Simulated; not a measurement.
Equation of state of K₃P and its gap

A database entry relaxed whole under r2SCAN (P6_3/mmc):

```
K P
1.0
     5.67369    0.00000    0.00000
    -2.83684    4.91356    0.00000
     0.00000    0.00000   10.03357
K P
6 2
Direct
  0.33333 0.66667 0.58090
  0.66667 0.33333 0.08090
  0.33333 0.66667 0.91910
  0.66667 0.33333 0.41910
  0.00000 0.00000 0.25000
  0.00000 0.00000 0.75000
  0.33333 0.66667 0.25000
  0.66667 0.33333 0.75000
```

The cell was scaled uniformly, its shape held, and the atoms relaxed at each volume with plane-wave PAW DFT (r2SCAN, 500 eV, 6×6×4 Γ-centred mesh, fermi-dirac occupations of width 0.020 eV; no spin, no spin-orbit coupling). One row is withheld.

```csv
volume (Å³/atom),energy over the lowest (meV/atom),pressure (GPa),gap over mesh and path (eV)
32.867,7.1,1.13,0.697
33.566,3.1,0.72,0.665
34.265,?,?,?
34.964,0.0,0.01,0.608
35.664,0.6,-0.30,0.580
36.363,2.5,-0.57,0.549
37.062,5.5,-0.81,0.521
```

Task: Fit the pressures of the other rows to the third-order Birch-Murnaghan form.

Result: With f = [(V₀/V)^(2/3) − 1]/2 and P = 3B₀f(1 + 2f)^(5/2)[1 + 3(B₀′ − 4)f/2], least squares gives V₀ = 34.98 Å³ an atom, B₀ = 15.9 GPa and B₀′ = 4.3; the rows miss the fit by less than 0.01 GPa. The slope of the energies differs from these pressures by less than 0.05 GPa.

Task: How does the gap move with volume?

Result: A parabola in ln(V/V₀) through the other rows has the slope dE_g/d ln V = -1.5 eV at V₀, so by B₀ the gap moves by +92 meV a GPa at this fixed shape: it widens under pressure.

Task: What does the withheld row hold?

Result: The fit gives 0.34 GPa at 34.265 Å³; the run gave 0.35 GPa and 0.8 meV an atom. Its gap is 0.636 eV, against 0.637 eV from the parabola.

Caveats: the shape of the cell was held, so B₀ is an upper bound where the axes differ in stiffness; 0 K, fixed nuclei; the symmetry was kept, and this need not be the phase that is stable at 0 K; one mesh for all volumes; r2SCAN gaps lie as a rule under measured ones; the slope of the gap can be off by tens of per cent, more where shallow d levels or spin-orbit coupling act on the edges; pressure is positive in compression.

Cost: 8 timed runs behind this (inputs of 8 atoms) took 35 to 58 s of wall time each (median 45 s), on 2 threads of Intel Xeon Platinum 8488C (Sapphire Rapids). Launch command: `dft run input.yaml --threads 2 --pin off --max-ram 5632MiB --backend cpu --events-out ev --progress --plain --runs-dir out`. The hosts were shared with other jobs. The program was a development build.
